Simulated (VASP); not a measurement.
# HfS in VASP: single point with PBEsol

Aim: the single point of HfS with PBEsol.

All numbers are computed with VASP 6.6.1; they aren't measurements. Logs are shortened: lines on timing, memory, paths and dates and some standing lists are left out, and cuts for length are marked.

### Step 1. The structure

The cell holds a slab with vacuum, 4 atoms: a = 3.592 Å, b = 3.592 Å, c = 20.946 Å, α = 90.00°, β = 90.00°, γ = 120.00°.

### Step 2. Single point, PBEsol

The input, INCAR:

```
PREC     = Accurate       # precision mode
ENCUT    = 520            # plane-wave cutoff, eV
EDIFF    = 1E-7           # SCF threshold, eV
ISMEAR   = 1              # smearing method
SIGMA    = 0.2            # smearing width, eV
LREAL    = F              # projectors in reciprocal space
LASPH    = T              # aspherical terms in the spheres
NELM     = 100            # most SCF steps
ALGO     = Fast           # electronic algorithm
ISIF     = 2              # what is computed and relaxed
LWAVE    = F              # write WAVECAR
LCHARG   = F              # write CHGCAR
LDIPOL   = T            
IDIPOL   = 3            
DIPOL    = 0.5 0.5 0.500
GGA      = PS             # functional
NBANDS   = 24             # bands
```

The input, KPOINTS:

```
Automatic mesh
0
Gamma
  9 9 1
```

The input, POSCAR:

```
HfS
1.0
    3.5922573106      0.0000000000      0.0000000000
   -1.7961286553      3.1109860879      0.0000000000
    0.0000000000      0.0000000000     20.9463243232
Hf S
2 2
Direct
    0.0000000000      0.0000000000      0.3580580480
    0.0000000000      0.0000000000      0.6419419520
    0.3333333333      0.6666666667      0.4272683953
    0.6666666667      0.3333333333      0.5727316047
```

Potentials or basis: VASP PAW PBE potentials, release 64 (Hf_pv, S).

Started as:

```bash
$ cat potpaw_PBE.64/Hf_pv/POTCAR potpaw_PBE.64/S/POTCAR > POTCAR
$ mpirun -np 1 vasp_std > vasp.out
```

OUTCAR:

```text
PREC = Accurate
   ENCUT = 520
   EDIFF = 1E-7
   ISMEAR = 1
   LREAL = F
   LASPH = T
   NELM = 100
   ISIF = 2
   GGA = PS

 ion  position               nearest neighbor table
   1  0.000  0.000  0.358-   3 2.53   3 2.53   3 2.53
   2  0.000  0.000  0.642-   4 2.53   4 2.53   4 2.53
   3  0.333  0.667  0.427-   1 2.53   1 2.53   1 2.53
   4  0.667  0.333  0.573-   2 2.53   2 2.53   2 2.53

  LATTYP: Found a hexagonal cell.
 ALAT       =     3.5922573106
 C/A-ratio  =     5.8309643525

  Lattice vectors:

 A1 = (   3.5922573106,   0.0000000000,   0.0000000000)
 A2 = (  -1.7961286553,   3.1109860879,   0.0000000000)
 A3 = (   0.0000000000,   0.0000000000,  20.9463243232)

Analysis of symmetry for initial positions (statically):
=====================================================================
 Subroutine PRICEL returns:
 Original cell was already a primitive cell.

 Routine SETGRP: Setting up the symmetry group for a
 hexagonal supercell.

 Subroutine GETGRP returns: Found 12 space group operations
 (whereof 12 operations were pure point group operations)
 out of a pool of 24 trial point group operations.

The static configuration has the point symmetry D_3d.

Analysis of symmetry for dynamics (positions and initial velocities):
=====================================================================
 Subroutine PRICEL returns:
 Original cell was already a primitive cell.

 Routine SETGRP: Setting up the symmetry group for a
 hexagonal supercell.

 Subroutine GETGRP returns: Found 12 space group operations
 (whereof 12 operations were pure point group operations)
 out of a pool of 24 trial point group operations.

The dynamic configuration has the point symmetry D_3d.

 Subroutine INISYM returns: Found 12 space group operations
 (whereof 12 operations are pure point group operations),
 and found     1 'primitive' translations

----------------------------------------------------------------------------------------

                                     Primitive cell

  volume of cell :     234.0849

  direct lattice vectors                    reciprocal lattice vectors
     3.592257311  0.000000000  0.000000000     0.278376495  0.160720744  0.000000000
    -1.796128655  3.110986088  0.000000000     0.000000000  0.321441489  0.000000000
     0.000000000  0.000000000 20.946324323     0.000000000  0.000000000  0.047741073

  length of vectors
     3.592257311  3.592257311 20.946324323     0.321441489  0.321441489  0.047741073

  position of ions in fractional coordinates (direct lattice)
     0.000000000  0.000000000  0.358058048
     0.000000000  0.000000000  0.641941952
     0.333333333  0.666666667  0.427268395
     0.666666667  0.333333333  0.572731605

  ion indices of the primitive-cell ions
   primitive index   ion index
                 1           1
                 2           2
                 3           3
                 4           4

----------------------------------------------------------------------------------------

 KPOINTS: Automatic mesh

Automatic generation of k-mesh.
 Grid dimensions read from file:
 generate k-points for:    9    9    1

 Generating k-lattice:

  Cartesian coordinates                     Fractional coordinates (reciprocal lattice)
     0.030930722  0.017857860  0.000000000     0.111111111  0.000000000  0.000000000
     0.000000000  0.035715721  0.000000000     0.000000000  0.111111111  0.000000000
     0.000000000  0.000000000  0.047741073     0.000000000  0.000000000  1.000000000

  Length of vectors
     0.035715721  0.035715721  0.047741073

  Shift w.r.t. Gamma in fractional coordinates (k-lattice)
     0.000000000  0.000000000  0.000000000

 Subroutine IBZKPT returns following result:
 ===========================================

 Found     12 irreducible k-points:

 Following reciprocal coordinates:
            Coordinates               Weight
  0.000000  0.000000  0.000000      1.000000
  0.111111 -0.000000  0.000000      6.000000
  0.222222  0.000000  0.000000      6.000000
  0.333333  0.000000  0.000000      6.000000
  0.444444  0.000000  0.000000      6.000000
  0.111111  0.111111  0.000000      6.000000
  0.222222  0.111111  0.000000     12.000000
  0.333333  0.111111  0.000000     12.000000
  0.444444  0.111111  0.000000      6.000000
  0.222222  0.222222  0.000000      6.000000
  0.333333  0.222222  0.000000     12.000000
  0.333333  0.333333  0.000000      2.000000
   k-points           NKPTS =     12   k-points in BZ     NKDIM =     12   number of bands    NBANDS=     24
   number of dos      NEDOS =    301   number of ions     NIONS =      4
   total plane-waves  NPLWV = 125440
   dimension x,y,z NGX =    28 NGY =   28 NGZ =  160
   dimension x,y,z NGXF=    56 NGYF=   56 NGZF=  320
   ions per type =               2   2
   NGX,Y,Z   is equivalent  to a cutoff of  12.96, 12.96, 12.70 a.u.
   NGXF,Y,Z  is equivalent  to a cutoff of  25.92, 25.92, 25.40 a.u.
 SYSTEM =  unknown system
   PREC   = accura    normal or accurate (medium, high low for compatibility)
   ISTART =      0    job   : 0-new  1-cont  2-samecut
   ICHARG =      2    charge: 1-file 2-atom 10-const
   ISPIN  =      1    spin polarized calculation?
   LNONCOLLINEAR =      F non collinear calculations
   LSORBIT =      F    spin-orbit coupling
   LASPH  =      T    aspherical Exc in radial PAW
   ENCUT  =  520.0 eV  38.22 Ry    6.18 a.u.   6.68  6.68 38.95*2*pi/ulx,y,z
   NELM   =    100;   NELMIN=  2; NELMDL= -5     # of ELM steps
   EDIFF  = 0.1E-06   stopping-criterion for ELM
   LREAL  =      F    real-space projection
   EDIFFG = 0.1E-05   stopping-criterion for IOM
   NSW    =      0    number of steps for IOM
   IBRION =     -1    ionic relax: 0-MD 1-quasi-New 2-CG
   NFREE  =      0    steps in history (QN), initial steepest desc. (CG)
   ISIF   =      2    stress and relaxation
   ISYM   =      2    0-nonsym 1-usesym 2-fastsym
   POTIM  = 0.5000    time-step for ionic-motion
   TEBEG  =    0.0;   TEEND  =   0.0 temperature during run
   PSTRESS=    0.0 pullay stress
   NELECT =      32.0000    total number of electrons
   NUPDOWN=      -1.0000    fix difference up-down
   EMIN   =  10.00;   EMAX   =-10.00  energy-range for DOS
   EFERMI =   0.00;   METHOD = LEGACY
   ISMEAR =     1;   SIGMA  =   0.20  broadening in eV -4-tet -1-fermi 0-gaus
   EFERMI_NEDOS =   21; number of points for ismear=-14 and -15
   IALGO  =     68    algorithm
   IMIX   =      4    mixing-type and parameters
     AMIX     =   0.40;   BMIX     =  1.00
     AMIX_MAG =   1.60;   BMIX_MAG =  1.00
  volume/ion in A,a.u.               =      58.52       394.92
  Fermi-wavevector in a.u.,A,eV,Ry     =   0.843335  1.593673  9.676664  0.711215
  Thomas-Fermi vector in A             =   1.958187
   LORBIT       =      0    0 simple, 1 ext, 2 COOP (PROOUT), +10 PAW based schemes
   GGA     = PS    functional components
   LHFCALC =     F    Hartree Fock is set to
   AEXX    =    0.0000 exact exchange contribution
   IVDW    =     0    specifies the selected vdW correction
   LEPSILON=     F    determine dielectric tensor
   LRPA    =     F    only Hartree local field effects (RPA)
 non-spin polarized calculation
 RMM-DIIS sequential band-by-band and
 Methfessel and Paxton  Order N= 1 SIGMA  =   0.20
  energy-cutoff  :      520.00
  volume of cell :      234.08
 maximum number of plane-waves:      6353
 NGX is ok and might be reduce to    28
   NGX = 13   NGY = 13   NGZ = 77

 dipolmoment           0.000000      0.000000     -0.000000 electrons x Angstroem

 number of electron      32.0000004 magnetization

 dipolmoment           0.000000      0.000000      0.000000 electrons x Angstroem

 Free energy of the ion-electron system (eV)
  ---------------------------------------------------
  ext. energy  EPLUGINS =         0.00000000
  ---------------------------------------------------
  free energy    TOTEN  =       -30.48127396 eV

  energy without entropy =      -30.50625967  energy(sigma->0) =      -30.48960253

 E-fermi :  -0.9802     XC(G=0):  -5.0244

 val. band max:       -0.9904580742   @ k =   0.4444   0.1111   0.0000
 cond. band min:      -0.9742820159   @ k =   0.4444   0.0000   0.0000
 fundamental gap:      0.0161760582
 Fermi energy:        -0.9802388034

 k-point     1 :       0.0000    0.0000    0.0000
  band No.  band energies     occupation
      1     -32.8347      2.00000
      2     -32.8346      2.00000
      3     -32.4942      2.00000
      4     -32.4942      2.00000
      5     -32.4942      2.00000
      6     -32.4942      2.00000
[... 16 lines left out ...]
     23       2.4372     -0.00000
     24       2.7963     -0.00000

 k-point     2 :       0.1111   -0.0000    0.0000
  band No.  band energies     occupation
      1     -32.8313      2.00000
      2     -32.8312      2.00000
      3     -32.5161      2.00000
      4     -32.5161      2.00000
      5     -32.4994      2.00000
      6     -32.4994      2.00000
[... 16 lines left out ...]
     23       2.4087     -0.00000
     24       2.6962     -0.00000

 k-point     3 :       0.2222    0.0000    0.0000
  band No.  band energies     occupation
      1     -32.8225      2.00000
      2     -32.8224      2.00000
      3     -32.5710      2.00000
      4     -32.5710      2.00000
      5     -32.5123      2.00000
      6     -32.5123      2.00000
[... 16 lines left out ...]
     23       2.6412     -0.00000
     24       2.8834     -0.00000
[... 190 lines left out ...]
 k-point    11 :       0.3333    0.2222    0.0000
  band No.  band energies     occupation
      1     -32.8022      2.00000
      2     -32.8021      2.00000
      3     -32.6514      2.00000
      4     -32.6514      2.00000
      5     -32.5808      2.00000
      6     -32.5808      2.00000
[... 16 lines left out ...]
     23       2.6330     -0.00000
     24       2.7429     -0.00000

 k-point    12 :       0.3333    0.3333    0.0000
  band No.  band energies     occupation
      1     -32.8003      2.00000
      2     -32.8003      2.00000
      3     -32.6336      2.00000
      4     -32.6336      2.00000
      5     -32.6122      2.00000
      6     -32.6122      2.00000
[... 16 lines left out ...]
     23       2.3433     -0.00000
     24       2.8030     -0.00000

------------------------ aborting loop because EDIFF is reached ----------------------------------------

 vacuum level on the upper side and lower side of the slab       (xc-potential included)        -0.135        -0.135

  FORCE on cell =-STRESS in cart. coord.  units (eV):
  Direction    XX          YY          ZZ          XY          YZ          ZX
  --------------------------------------------------------------------------------------
  -------------------------------------------------------------------------------------
  Total       -6.9028482     -6.9028482     -3.9019058     -0.0000000      0.0000000      0.0000000
  in kB      -47.2460579    -47.2460579    -26.7063191     -0.0000000      0.0000000      0.0000000
  external PRESSURE =     -40.3994783 kB  Pullay stress =       0.0000000 kB

 VOLUME and BASIS-vectors are now :
 -----------------------------------------------------------------------------
  energy-cutoff  :      520.00
  volume of cell :      234.08
      direct lattice vectors                 reciprocal lattice vectors
     3.592257311  0.000000000  0.000000000     0.278376495  0.160720744  0.000000000
    -1.796128655  3.110986088  0.000000000     0.000000000  0.321441489  0.000000000
     0.000000000  0.000000000 20.946324323     0.000000000  0.000000000  0.047741073

 POSITION                                       TOTAL-FORCE (eV/Angst)
 -----------------------------------------------------------------------------------
      0.00000      0.00000      7.50000         0.000000     -0.000000      1.283199
      0.00000      0.00000     13.44632         0.000000      0.000000     -1.283199
     -0.00000      2.07399      8.94970         0.000000     -0.000000     -1.230677
      1.79613      1.03700     11.99662        -0.000000      0.000000      1.230677
 -----------------------------------------------------------------------------------
    total drift:                               -0.000000      0.000000     -0.000000

  FREE ENERGIE OF THE ION-ELECTRON SYSTEM (eV)
  ---------------------------------------------------
  free  energy   TOTEN  =       -30.4812739595 eV

  energy  without entropy=      -30.5062596731  energy(sigma->0) =      -30.48960253

 vacuum level on the upper side and lower side of the slab         3.563         3.563
```

It took 2.2 min on 1 thread of Intel Xeon Platinum 8488C (Sapphire Rapids), shared host; peak memory 0.38 GiB.

What came out:

* Free energy: -30.4813 eV
* Largest force: 1.283 eV/Å
* Band gap on the k mesh: none (metal or under the smearing width)

Forces in eV/Å, atoms in the order of the input:
```
Hf   0.000  0.000  1.283
Hf   0.000  0.000 -1.283
S    0.000  0.000 -1.231
S    0.000  0.000  1.231
```

Levels at points of the mesh, in eV from the Fermi level:
```
           k point  band 14  band 15  band 16  band 17  band 18  band 19
(0.00, 0.00, 0.00)    -2.82    -0.90    -0.56     0.97     1.36     1.36
```

Caveat: the PAW data sets were made with another functional, which shifts forces and pressure a little. The run has no spin-orbit coupling, so splittings on Hf are missing.
